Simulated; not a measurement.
A plane-wave DFT run (scalar-relativistic PAW potentials unless the input names others): input and command.

```yaml
crystal:
  lattice:
    - [2.519708953, 0.0, 0.0]
    - [-1.2598544765, 2.1821319635, 0.0]
    - [0.0, 0.0, 4.1005539202]
  atoms:
    - { symbol: Co, position: [0.3333333333, 0.6666666667, 0.25], spin: 2.09 }
    - { symbol: Co, position: [0.6666666667, 0.3333333333, 0.75], spin: 2.09 }
basis:
  ecutwfc: 500
kpoints:
  mp_grid: { grid: [18, 18, 10] }
hamiltonian:
  xc: r2scan
scf:
  occupations: { method: gaussian, width: 0.1 }
  max_iter: 100
output:
  forces: true
  eigenvalues: true
  stress: true
magnetization:
  spin_polarized: [1, 2]
relax:
  adjacent_minimum: "off"
  f_tol: 0.01
  max_steps: 30
  cell: { stress_tol: 0.1, fix: [volume] }
```

```bash
dft run input.yaml --threads 1 --pin off --max-ram 2560MiB --backend cpu --events-out ev --progress --plain --runs-dir out
```

Question: What will the program do with this input?

Answer: The program refuses it, because of a value of the wrong type (magnetization.spin_polarized: true → [1, 2]). With the sound run's settings it is accepted.

Abridged log:
```
Error: YAML parse error: error: line 23 column 19: expected string scalar
  --> <input>:23:19
   |
21 |   stress: true
22 | magnetization:
23 |   spin_polarized: [1, 2]
   |                   ^ expected string scalar
24 | relax:
25 |   adjacent_minimum: "off"
   |
```